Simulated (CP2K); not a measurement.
AlPt in CP2K: convergence with r cutoff

Input of the first run (r cutoff 6); the others differ in this setting and in those tied to it:

alpt_converge.inp

```
&GLOBAL
  PROJECT alpt_converge
  RUN_TYPE ENERGY_FORCE
  PRINT_LEVEL LOW
&END GLOBAL
&FORCE_EVAL
  METHOD QS
  STRESS_TENSOR ANALYTICAL
  &DFT
    BASIS_SET_FILE_NAME BASIS_MOLOPT
    POTENTIAL_FILE_NAME GTH_POTENTIALS
    &MGRID
      CUTOFF 450
      REL_CUTOFF 60
      NGRIDS 4
    &END MGRID
    &QS
      METHOD GPW
      EPS_DEFAULT 1.0E-9
    &END QS
    &KPOINTS
      SCHEME MONKHORST-PACK 7 7 7
      GAMMA_CENTERED T
      SYMMETRY T
      SYMMETRY_BACKEND SPGLIB
    &END KPOINTS
    &SCF
      SCF_GUESS ATOMIC
      EPS_SCF 1.0E-6
      MAX_SCF 100
      ADDED_MOS 13
      CHOLESKY OFF
      EPS_EIGVAL 1.0E-7
      &DIAGONALIZATION ON
        ALGORITHM STANDARD
      &END DIAGONALIZATION
      &MIXING ON
        METHOD BROYDEN_MIXING
        ALPHA 0.4
        BETA 1.5
        NBUFFER 8
      &END MIXING
      &SMEAR ON
        METHOD FERMI_DIRAC
        ELECTRONIC_TEMPERATURE 580.23
      &END SMEAR
    &END SCF
    &XC
      &XC_FUNCTIONAL
        &GGA_X_B88
        &END GGA_X_B88
        &GGA_C_LYP
        &END GGA_C_LYP
      &END XC_FUNCTIONAL
      &VDW_POTENTIAL
        POTENTIAL_TYPE PAIR_POTENTIAL
        &PAIR_POTENTIAL
          TYPE DFTD3(BJ)
          REFERENCE_FUNCTIONAL BLYP
          PARAMETER_FILE_NAME dftd3.dat
          R_CUTOFF 6
        &END PAIR_POTENTIAL
      &END VDW_POTENTIAL
    &END XC
    &PRINT
      &KPOINTS ON
      &END KPOINTS
      &MULLIKEN ON
      &END MULLIKEN
      &MO ON
        ENERGIES T
        OCCUPATION_NUMBERS T
        &EACH
          QS_SCF 0
        &END EACH
        ADD_LAST NUMERIC
      &END MO
    &END PRINT
  &END DFT
  &SUBSYS
    &CELL
      A 3.0915460000 0.0000000000 0.0000000000
      B 0.0000000000 3.0915460000 0.0000000000
      C 0.0000000000 0.0000000000 3.0915460000
      PERIODIC XYZ
    &END CELL
    &COORD
      SCALED
      Pt  0.4799670000 0.5331740000 0.4980870000
      Al  0.0091140000 -0.0290610000 -0.0458430000
    &END COORD
    &KIND Pt
      BASIS_SET DZVP-MOLOPT-SR-GTH-q18
      POTENTIAL GTH-PBE-q18
    &END KIND
    &KIND Al
      BASIS_SET DZVP-MOLOPT-SR-GTH-q3
      POTENTIAL GTH-BLYP-q3
    &END KIND
    &PRINT
      &ATOMIC_COORDINATES ON
      &END ATOMIC_COORDINATES
      &CELL ON
      &END CELL
      &SYMMETRY ON
      &END SYMMETRY
    &END PRINT
  &END SUBSYS
  &PRINT
    &FORCES ON
    &END FORCES
    &STRESS_TENSOR ON
    &END STRESS_TENSOR
  &END PRINT
&END FORCE_EVAL
```

Potentials or basis: GTH_POTENTIALS Pt GTH-PBE-q18, Al GTH-BLYP-q3; DZVP-MOLOPT-SR-GTH basis.

Run with:

```console
$ OMP_NUM_THREADS=1 cp2k.psmp -i alpt_converge.inp -o alpt_converge.out
```

The cell isn't the ideal one: atoms moved at random, drawn with an rms of 0.15 Å.

The cell comes from a database or a generator and needn't be the stable form of this composition.

Hardware: 1 thread of Arm Neoverse V2, with other jobs on the host.

| r cutoff | energy less the tightest run, at zero smearing (meV/atom) | pressure (GPa) | SCF cycles | CPU time (s) | peak memory (GiB) |
| --- | --- | --- | --- | --- | --- |
| 6 | 14.25 | -5.38 | 12 | 19 | 0.24 |
| 8 | 5.56 | -5.59 | 12 | 20 | 0.24 |
| 10 | 2.72 | -5.65 | 12 | 19 | 0.25 |
| 13 | 1.11 | -5.69 | 12 | 20 | 0.24 |
| 17 | 0.44 | -5.71 | 12 | 21 | 0.24 |
| 22 | 0.15 | -5.71 | 12 | 20 | 0.25 |
| 30 | 0.00 | -5.71 | 12 | 20 | 0.26 |

Against the tightest run, the energy stays within 1 meV/atom from 17 on; the pressure stays within 0.1 GPa from 10 on. The tightest run that finished is the yardstick and may itself not be fully converged.

Caveat, for the tightest run too: the potentials were made for another functional, which shifts forces and pressure; the basis of atomic orbitals isn't converged, which shifts pressures, moduli and gaps; pairwise dispersion overbinds metals, which lowers pressure and volume. Spin-orbit coupling is left out, which matters for the levels of Pt.
